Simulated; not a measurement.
AlGaN2: zone-centre modes at 22 GPa

These are results of an electronic-structure code, DFT PBEsol, scalar-relativistic, plane waves, PAW, not measurements. Plane waves to 420 eV; Γ-centred k mesh 12×12×6; fixed occupations. No spin polarisation. Phonons by linear response, acoustic sum rule imposed.

The cell, relaxed at 22 GPa:
```yaml
crystal:
  lattice:
    - [3.05263, 0.00000, 0.00000]
    - [-1.52632, 2.64366, 0.00000]
    - [0.00000, 0.00000, 4.93416]
  atoms:
    - { symbol: Al, position: [0.00000, 0.00000, 0.00019] }
    - { symbol: Ga, position: [0.66667, 0.33333, 0.49697] }
    - { symbol: N, position: [0.66667, 0.33333, 0.11197] }
    - { symbol: N, position: [0.00000, 0.00000, 0.62727] }
```

Other phases may be more stable at this pressure.

Question: Is this structure stable against zone-centre distortions?

Answer: Yes, at Γ: no optical mode is imaginary. Strains and other wave vectors aren't tested by this run.

Question: List the optical modes at Γ without the LO field (i marks imaginary ones).

Answer:
| frequency (THz) | degeneracy | IR intensity of the level ((D/Å)²/amu) |
| --- | --- | --- |
| 5.20 | 2 | 0.01 |
| 13.68 | 1 | 1.46 |
| 19.36 | 2 | 28.65 |
| 19.90 | 1 | 29.15 |
| 22.00 | 2 | 28.87 |
| 23.55 | 1 | 2.02 |

Cost: 1 run of about 2.6 core-minutes, on Intel Xeon 6975P-C (Granite Rapids) (shared hosts).